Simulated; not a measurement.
# How the vibrations of Ga change with volume

Level of theory: DFT LDA, scalar-relativistic, plane waves, PAW. Plane waves to 420 eV; Γ-centred k mesh 16×16×12; Fermi-Dirac smearing of 0.15 eV. No spin polarisation. Phonons by linear response, acoustic sum rule imposed.

The cell, relaxed at this level:
Space group C2/c (No. 15). a = 2.709 Å, b = 7.813 Å, c = 3.283 Å, α = 90.00°, β = 93.38°, γ = 90.00°
```
atom site symmetry x y z
  Ga    4e         2  0.5000  0.6337  0.2500
```

In a metal, frequencies depend on the k mesh and the smearing, soft modes most.

Cells at 0.98 and 1.02 times the equilibrium volume were relaxed in shape and atoms as far as symmetry leaves them free; γ = −d ln ν / d ln V, modes matched by rank.

(1) Give the optical frequencies at Γ (cm⁻¹) at the three volumes and the mode Grüneisen parameters.

(2) What pressures hold the two strained cells, and what bulk modulus follows?

Results:

(1)
| 0.98 V | V | 1.02 V | γ | degeneracy |
| --- | --- | --- | --- | --- |
| 49 | 47 | 44 | 2.58 | 1 |
| 131 | 126 | 121 | 2.04 | 1 |
| 204 | 196 | 188 | 2.00 | 1 |

(2) 1.40 GPa at 0.98 V and -1.23 GPa at 1.02 V, so B = −dP/d ln V ≈ 66 GPa.

This form isn't the element's structure at ambient conditions.

Wall time of the runs, where recorded: LDA phonon run (3 runs), 3.5 to 3.8 min each; LDA fixed-volume relaxation (2 runs, 2 atoms), 3.6 to 4 min each; LDA cell relaxation (2 atoms), 3.8 min. They ran on one thread of Arm Neoverse V1. Each time covers all that its run computed. The hosts were shared with other jobs. The program was a development build.
